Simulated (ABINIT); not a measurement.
Crystal: AgO.

```
Ag O
1.0
     0.00000    2.40800    2.40800
     2.40800    0.00000    2.40800
     2.40800    2.40800    0.00000
Ag O
1 1
Direct
  0.00000 0.00000 0.00000
  0.75000 0.75000 0.75000
```

```yaml
Program: ABINIT 10.8.3 (patched build)
Task: single point
Functional: PBE
Potentials_or_basis: JTH PAW PBE v2.0
Cutoff: 626 eV
k_mesh: 10 × 10 × 10
Occupations: fermi-dirac, width 0.05 eV
Spin: no spin polarisation
```

On this cell: pressure 18.0 GPa; largest force zero by symmetry; band gap on the k mesh none (metal or under the smearing width).

The same run follows on a disturbed copy (atoms moved at random, drawn with an rms of 0.05 Å):

```
CELL_PARAMETERS angstrom
0.00000 2.40800 2.40800
2.40800 0.00000 2.40800
2.40800 2.40800 0.00000
ATOMIC_POSITIONS crystal
Ag 0.01559 0.98792 0.98728
O 0.74826 0.74393 0.74886
```

**Question.** What does the disturbed cell give?

**Answer.** The energy (extrapolated to zero smearing) moves by +3.0 meV/atom; pressure 18.2 GPa; largest force 0.283 eV/Å; band gap on the k mesh none (metal or under the smearing width).

Forces in eV/Å, atoms in the order of the input:
```
Ag   0.204 -0.122 -0.153
O   -0.204  0.122  0.153
```

Stress tensor (GPa, compression positive):
```
18.17 -1.66 -1.12
-1.66 18.24  2.40
-1.12  2.40 18.21
```

Caveats: an odd number of electrons without spin polarisation forces a metal; a magnetic or distorted state may lie lower; so large a pressure means that the cell lies far from this level's equilibrium, or that cutoff or potentials fall short (some runs); the atomic spheres overlap (some runs).

Of two timed runs behind this (PBE single point; inputs of 2 atoms), the shorter needed 23 s of wall time and the longer 3.6 min, on one thread of Arm Neoverse V1. Launch command: `abinit run.abi > log 2>&1`. The hosts were shared, so the times are rough.
